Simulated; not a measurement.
Zr2CN:

```
CELL_PARAMETERS angstrom
1.64498 0.94973 5.37262
-1.64498 0.94973 5.37262
0.00000 -1.89946 5.37262
ATOMIC_POSITIONS crystal
Zr 0.25093 0.25093 0.25093
Zr 0.74907 0.74907 0.74907
N 0.50000 0.50000 0.50000
C 0.00000 0.00000 0.00000
```

The cell comes from a database or a generator and needn't be the stable form of this composition.

Program: an electronic-structure code. Alike in all runs: no spin polarisation; cell as given; basis error allowed 0.002 eV/atom.

Problem. Order these runs on this cell by their pressure, lowest first.
A. level LDA; potentials or basis all-electron LAPW, scalar-relativistic; k mesh 9 × 9 × 9; cutoff (eV) 251; smearing fermi-dirac 0.05 eV; mesh quality not flagged
B. level PBEsol; potentials or basis all-electron LAPW, scalar-relativistic; k mesh 5 × 5 × 5; cutoff (eV) 252; smearing fermi-dirac 0.03 eV; mesh quality coarse
C. level PBEsol; potentials or basis all-electron LAPW, non-relativistic; k mesh 9 × 9 × 9; cutoff (eV) 252; smearing fermi-dirac 0.05 eV; mesh quality not flagged

Solution. A (-10.3 GPa), B (-5.9 GPa), C (-4.3 GPa).

Caveats: some runs use coarse meshes; the k mesh is thin for a metal, which can move the energy by tens of meV per atom (some runs); relativity is left out, which matters for the heavier elements (some runs).

Not every run made on this cell is shown here.

Wall-clock times with 4 atoms in the input: PBEsol single point, 7.2 s; LDA band structure, 28 s; PBEsol band structure, 29 s. They ran on 2 threads of Arm Neoverse V2. Launch command: `dft run input.yaml --threads 2 --pin off --max-ram 8192MiB --backend cpu --events-out ev --progress --plain --runs-dir out`. Each time covers all that its run computed. The hosts were shared, and the program was a development build.
